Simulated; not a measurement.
# InRh: equation of state with r2SCAN

Crystal: InRh.

```
CELL_PARAMETERS angstrom
3.19600 0.00000 0.00000
0.00000 3.19600 0.00000
0.00000 0.00000 3.19600
ATOMIC_POSITIONS crystal
In 0.50000 0.50000 0.50000
Rh 0.00000 0.00000 0.00000
```

```
Program             : unnamed code
Task                : equation of state
Functional          : r2SCAN
Potentials or basis : built-in PAW
Cutoff              : 500 eV
Density cutoff      : 2000 eV
k mesh              : 8 × 8 × 8
Occupations         : fermi-dirac, width 0.05 eV
Spin                : no spin polarisation
```

The equilibrium volume is 16.44 Å³/atom and the bulk modulus is 171 GPa. The pressure derivative of the bulk modulus is 5.0.

Energy against volume, from the lowest point:
```
volume (Å³/atom)  energy (meV/atom)
          15.343              44.66
          15.670              20.94
          15.996               6.39
          16.323               0.00
          16.649               0.84
          16.976               8.10
          17.302              21.04
```

All runs of the series together: 24 s on 2 threads of AMD EPYC 7R43 64-Core Processor (Zen 3) (shared host).

Caveat: the PAW data sets were made with another functional, which shifts forces and pressure a little. Zero-point motion and thermal expansion aren't in these numbers.
